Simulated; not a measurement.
TiCd under pressure

The calculation used DFT PBEsol, scalar-relativistic, plane waves, PAW. Cutoff 420 eV, 14×14×6 k-points (Γ-centred), Fermi-Dirac smearing of 0.15 eV. No spin polarisation. Phonons by linear response, acoustic sum rule imposed.

Equilibrium structure at this level:
```cif
data_structure
_symmetry_space_group_name_H-M 'P4/nmm:1'
_symmetry_Int_Tables_number 129
_cell_length_a 2.8677
_cell_length_b 2.8677
_cell_length_c 8.8612
_cell_angle_alpha 90.000
_cell_angle_beta 90.000
_cell_angle_gamma 90.000
_cell_volume 72.87
loop_
_atom_site_label
_atom_site_type_symbol
_atom_site_symmetry_multiplicity
_atom_site_Wyckoff_symbol
_atom_site_fract_x
_atom_site_fract_y
_atom_site_fract_z
_atom_site_occupancy
Ti1 Ti 2 c 0.00000 0.50000 0.61067 1
Cd1 Cd 2 c 0.00000 0.50000 0.13330 1
```

In a metal, frequencies and elastic constants depend on the k mesh and the smearing, soft modes and shear constants most.

Q: The cell is relaxed again at 2 and 6 GPa. How do volume, gap and optical modes at Γ (cm⁻¹, counted from the lowest optical one; a degenerate one stands once) change?

A:
```
          0 GPa  2 GPa  6 GPa
    V/V0  1.000  0.980  0.946
gap (eV)   0.00   0.00   0.00
  mode 1     66     69     76
  mode 3    104    108    115
  mode 5    122    129    140
  mode 6    155    161    173
  mode 7    177    181    188
  mode 9    267    274    288
```

Time and hardware: 3 timed runs behind this (PBEsol phonon) took 5 to 6.7 min of wall time each, on one thread of Arm Neoverse V1 or Arm Neoverse V2. Launch command: `dft run input.yaml --threads 1 --pin off --max-ram 3072MiB --backend cpu --events-out ev --progress --plain --runs-dir out`. The hosts were shared, so the times are rough. The program was a development build.
